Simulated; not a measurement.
# Ta2Cd2O7: gradients before and after relaxing the atoms

Start: a structure deposited in the COD, atoms as given.

```yaml
crystal:
  lattice:
    - [0.00000, 5.19000, 5.19000]
    - [5.19000, 0.00000, 5.19000]
    - [5.19000, 5.19000, 0.00000]
  atoms:
    - { symbol: Ta, position: [0.12500, 0.12500, 0.12500] }
    - { symbol: Ta, position: [0.62500, 0.12500, 0.12500] }
    - { symbol: Ta, position: [0.12500, 0.12500, 0.62500] }
    - { symbol: Ta, position: [0.12500, 0.62500, 0.12500] }
    - { symbol: Cd, position: [0.62500, 0.62500, 0.62500] }
    - { symbol: Cd, position: [0.12500, 0.62500, 0.62500] }
    - { symbol: Cd, position: [0.62500, 0.62500, 0.12500] }
    - { symbol: Cd, position: [0.62500, 0.12500, 0.62500] }
    - { symbol: O, position: [0.50000, 0.50000, 0.50000] }
    - { symbol: O, position: [0.75000, 0.75000, 0.75000] }
    - { symbol: O, position: [0.80000, 0.20000, 0.20000] }
    - { symbol: O, position: [0.45000, 0.05000, 0.45000] }
    - { symbol: O, position: [0.20000, 0.80000, 0.80000] }
    - { symbol: O, position: [0.05000, 0.45000, 0.05000] }
    - { symbol: O, position: [0.20000, 0.80000, 0.20000] }
    - { symbol: O, position: [0.45000, 0.45000, 0.05000] }
    - { symbol: O, position: [0.80000, 0.20000, 0.80000] }
    - { symbol: O, position: [0.05000, 0.05000, 0.45000] }
    - { symbol: O, position: [0.45000, 0.05000, 0.05000] }
    - { symbol: O, position: [0.20000, 0.20000, 0.80000] }
    - { symbol: O, position: [0.05000, 0.45000, 0.45000] }
    - { symbol: O, position: [0.80000, 0.80000, 0.20000] }
```

Sites (sets of like atoms) are named by element and the number of their first atom in this list.

Method: Kohn–Sham DFT, PBE, plane waves and PAW, scalar-relativistic, 420 eV cutoff, Γ-centred 4×4×4 k-points, Fermi–Dirac smearing 0.01 eV.

The largest force at the start is 0.92 eV/Å. Relaxing the ions at fixed cell moves them by 0.064 Å at most (atom 16, O) and 0.047 Å rms.

```csv
site,atom,moved (Å),first shell before,first shell after,V_zz before (10²¹ V/m²),η before
Ta,1,0.000,6 O at 1.99 Å,6 O at 1.97 Å,19.01,0.00
Cd,5,0.000,8 O at 2.25–2.58 Å,8 O at 2.25–2.63 Å,-14.26,0.00
O11,11,0.064,"2 Ta at 1.99 Å, angle 134°","2 Ta at 1.97 Å, angle 137°",-1.09,0.88
```

(1) How do the gradients change?

Results:

(1) 

```csv
site,atom,V_zz after,η after,change of V_zz
Ta,1,9.48,0.00,-9.53
Cd,5,-14.72,0.00,-0.46
O11,11,0.59,0.81,–
```

The largest change of V_zz along a kept axis is on Ta, from 19.01 to 9.48. In per cent, |V_zz| changes by -50 on Ta, +3 on Cd (all sites that start above 0.5, bar those whose gradient vanishes or changes sign or whose main axis turns by over 40°). On O11 the largest principal value lies along another axis in the second run, so the two V_zz can't be compared directly. Sites without a gradient aren't listed.

Without spin–orbit coupling the gradients at and beside Ta can be off by some per cent, at some sites by more. With these PAW files V_zz is typically within 2 to 3 % of all-electron values, but misses above 10 % occur on Ta.
After: At this cell the PBE pressure is 6 GPa, so with PBE the cell would grow if it were relaxed.

Of two timed runs behind this (inputs of 22 atoms), the shorter took 17 s of wall time and the longer 37 s, on 4 threads of Arm Neoverse N1. Launch command: `dft run input.yaml --threads 4 --pin off --max-ram 8192MiB --backend cpu --events-out ev --progress --plain --runs-dir out`. The hosts were shared, so the times are rough. The program was a development build.
